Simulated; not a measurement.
Relax this structure to zero stress and force, keeping its symmetry:

```
CELL_PARAMETERS angstrom
3.43000 0.00000 0.00000
-1.71500 2.97047 0.00000
0.00000 0.00000 12.71000
ATOMIC_POSITIONS crystal
Ta 0.00000 0.00000 0.25000
Ta 0.00000 0.00000 0.75000
Se 0.33333 0.66667 0.11800
Se 0.66667 0.33333 0.61800
Se 0.33333 0.66667 0.38200
Se 0.66667 0.33333 0.88200
```

Computed with DFT PBE+D3(BJ), scalar-relativistic, plane waves, PAW.

Settings: cutoff 420 eV, Γ-centred mesh 12×12×4 on the computed 6-atom cell, Gaussian smearing of 0.10 eV; no spin polarisation.

Problem. What does it relax to?

Solution. The volume drops by 0.65 Å³/atom to 20.94 Å³/atom, and the energy falls by 2.7 meV/atom. Final structure:
```cif
data_structure
_symmetry_space_group_name_H-M 'P6_3/mmc'
_symmetry_Int_Tables_number 194
_cell_length_a 3.4253
_cell_length_b 3.4253
_cell_length_c 12.3634
_cell_angle_alpha 90.000
_cell_angle_beta 90.000
_cell_angle_gamma 120.000
_cell_volume 125.62
loop_
_atom_site_label
_atom_site_type_symbol
_atom_site_symmetry_multiplicity
_atom_site_Wyckoff_symbol
_atom_site_fract_x
_atom_site_fract_y
_atom_site_fract_z
_atom_site_occupancy
Ta1 Ta 2 b 0.00000 0.00000 0.25000 1
Se1 Se 4 f 0.33333 0.66667 0.11426 1
```

Spin–orbit coupling is left out, which can shift energies with elements as heavy as these.

Cost: a run of the PBE+D3(BJ) cell relaxation behind this (6 atoms in its input) needed 2.8 min (wall time) on one thread of Intel Xeon Platinum 8259CL (Skylake/Cascade Lake). The command was `dft run input.yaml --threads 1 --pin off --max-ram 2560MiB --backend cpu --events-out ev --progress --plain --runs-dir out`. The host was shared with other jobs. The program was a development build.
